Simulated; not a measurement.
Tc: the effect of functional

The system is Tc.

```
Tc
1.0
     2.73936    0.00000    0.00000
    -1.36968    2.37235    0.00000
     0.00000    0.00000    8.76968
Tc
4
Cartesian
  1.3697 0.7908 6.5773
  0.0000 0.0000 4.3848
  0.0000 1.5816 2.1924
  0.0000 0.0000 0.0000
```

Alike in all runs:

| Item | Value |
| --- | --- |
| Program | unnamed code |
| Task | band structure |
| Potentials or basis | all-electron LAPW, scalar-relativistic |
| Cutoff | 243 eV (chosen from the basis error) |
| Basis error allowed | 0.002 eV/atom |
| k mesh | 11 × 11 × 3 |
| Occupations | fermi-dirac, width 0.05 eV |
| Spin | no spin polarisation |

```csv
functional,pressure (GPa)
PBEsol,-5.3
LDA,-10.6
r2SCAN,?
```

Problem. What does the run with functional r2SCAN give?

Solution. Pressure -0.8 GPa.

Runs at the PBE level aren't shown here.

Run times: 3 timed runs behind this (inputs of 4 atoms) took 63 to 72 s of wall time each, on 2 threads of Intel Xeon at 2.5 GHz (Skylake/Cascade Lake). The hosts were shared, so the times are rough. The program was a development build.
